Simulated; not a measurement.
# ZrW₂: what symmetry allows forces and stress to be

```
Zr W
1.0
     0.00000    3.78648    3.84360
     3.78648    0.00000    3.84360
     3.78648    3.78648    0.00000
Zr W
2 4
Direct
  0.50000 0.50000 0.50000
  0.75000 0.75000 0.75000
  0.12928 0.12005 0.13034
  0.62033 0.13034 0.12928
  0.12005 0.12928 0.62033
  0.13034 0.62033 0.12005
```

All numbers below come from DFT r2SCAN, scalar-relativistic, plane waves, PAW.

Cutoff 500 eV; k points 8×8×8 on the computed 6-atom cell (Γ-centred); Gaussian smearing, width 0.10 eV; no spin polarisation.

This distorted cell has space group I-4, with 4 operations.

Problem. Without a calculation: in which directions can each atom feel a force?

Solution. A force must be left unchanged by every operation that keeps its atom in place, so it lies in the space that those operations leave fixed. Atoms that the group maps onto each other feel forces of one size.
```tsv
atom	site symmetry	operations at the site	equivalent to atom	allowed force (Cartesian)
Zr1	-4..	4	1	none
Zr2	-4..	4	2	none
W3	1	1	3	any direction
W4	1	1	3	any direction
W5	1	1	3	any direction
W6	1	1	3	any direction
```

That leaves 3 independent force components of 18. A relaxation in this cell that keeps the symmetry moves the atoms in these directions alone.

Problem. And the stress tensor?

Solution. It must be invariant under the point group, which leaves 2 independent components: yz, xz, xy vanish; xx = yy.

Problem. Do the computed values obey this?

Solution. Yes. Forces (eV/Å):
```
Zr1  0.000  0.000  0.000
Zr2  0.000  0.000  0.000
W3  -0.458 -0.926 -0.256
W4  -0.926  0.458  0.256
W5   0.458  0.926 -0.256
W6   0.926 -0.458  0.256
```

Stress (GPa, compression positive, xx yy zz yz xz xy): 2.78 2.78 0.33 0.00 0.00 0.00. The program imposes the same operations on density, forces and stress, so this confirms the analysis and is no independent test of the calculation.

Spin–orbit coupling is left out, which can shift energies with elements as heavy as these.

Timing: the r2SCAN single point behind this (6 atoms in its input) took 72 s of wall time on one thread (processor not recorded). The program was a development build.
